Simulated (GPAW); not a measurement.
GaAs in GPAW: convergence with smearing width (eV)

Crystal: GaAs.

```
As Ga
1.0
    -2.47805    2.63170    1.48483
     2.47805   -2.63170    1.48483
     2.47805    2.63170   -1.48483
As Ga
1 1
Direct
  0.95242 0.95242 0.00000
  0.60206 0.10206 0.50000
```

Measurements of this composition are mostly on another form, of space group No. 216.

| Property | Result |
| --- | --- |
| Program | GPAW 26.7.0 |
| Task | convergence study |
| Functional | r2SCAN |
| Potentials or basis | GPAW PAW data sets (gpaw-data 1.2.1) |
| Cutoff | 600 eV |
| Basis | pw |
| k mesh | 8 × 8 × 8 |
| Occupations | gaussian, width 0.5 eV |
| Spin | no spin polarisation |

These are the settings of the first run; the series varies smearing width (eV), with any setting tied to it.

Hardware: 1 thread of Arm Neoverse V2 (shared host).

**Question.** The values tried are 0.5, 0.3, 0.2, 0.15, 0.1, 0.05, 0.025, 0.01, loosest first. From which on does the energy stay within 1 meV/atom of the tightest run that finished?

**Answer.** From 0.3 on.

```csv
smearing width (eV),"energy less the tightest run, at zero smearing (meV/atom)",pressure (GPa),largest force (eV/Å),SCF cycles,CPU time (s),peak memory (GiB)
0.5,1.50,-2.62,0.042,15,120,0.26
0.3,-0.15,-2.74,0.035,15,120,0.26
0.2,-0.36,-2.75,0.031,16,120,0.26
0.15,-0.33,-2.75,0.029,16,120,0.26
0.1,-0.19,-2.74,0.027,16,120,0.26
0.05,-0.04,-2.72,0.022,17,130,0.26
0.025,-0.02,-2.70,0.017,17,140,0.26
0.01,0.00,-2.70,0.015,17,140,0.26
```

Against the tightest run, the pressure stays within 0.1 GPa from 0.5 on; the largest force stays within 0.005 eV/Å from 0.025 on. Narrower smearing needs a denser k mesh, so at a fixed mesh the narrowest width isn't the most accurate. The tightest run that finished is the yardstick and may itself not be fully converged.

Caveat, for the tightest run too: the PAW data sets were made with another functional, which shifts forces and pressure a little.
